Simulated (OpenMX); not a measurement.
**MnPd in OpenMX: the effect of dispersion**

Crystal: MnPd.

```
Pd Mn
1.0
     2.87700    0.00000    0.00000
     0.00000    2.87700    0.00000
     0.00000    0.00000    3.58500
Pd Mn
1 1
Direct
  0.50000 0.50000 0.50000
  0.00000 0.00000 0.00000
```

Alike in all runs:

* Program: OpenMX 3.8.5
* Task: single point
* Functional: PBE
* Potentials or basis: OpenMX 2013 PBE set, Pd7.0-s3p2d2, Mn6.0-s3p2d2, grid cutoff 400 Ry
* k mesh: 7 × 7 × 7
* Occupations: fermi-dirac, width 0.05 eV
* Spin: collinear spin, ferromagnetic start
* Starting moments: [0.0, 4.0] μB

```csv
dispersion,pressure (GPa)
none,?
D3,1.6
D3(BJ),1.1
D4,2.3
```

Task: What does the run with dispersion none give?

Result: Pressure 6.1 GPa.

Caveats: the basis of atomic orbitals isn't converged, which shifts pressures, moduli and gaps; pairwise dispersion overbinds metals, which lowers pressure and volume (some runs).

Timing: 4 timed runs behind this (inputs of 2 atoms) took 3 min of wall time each, on one thread of Arm Neoverse V1. Among them: PBE+D4 single point, 3 min; PBE single point, 3 min. Each time covers all that its run computed. The hosts were shared, so the times are rough.
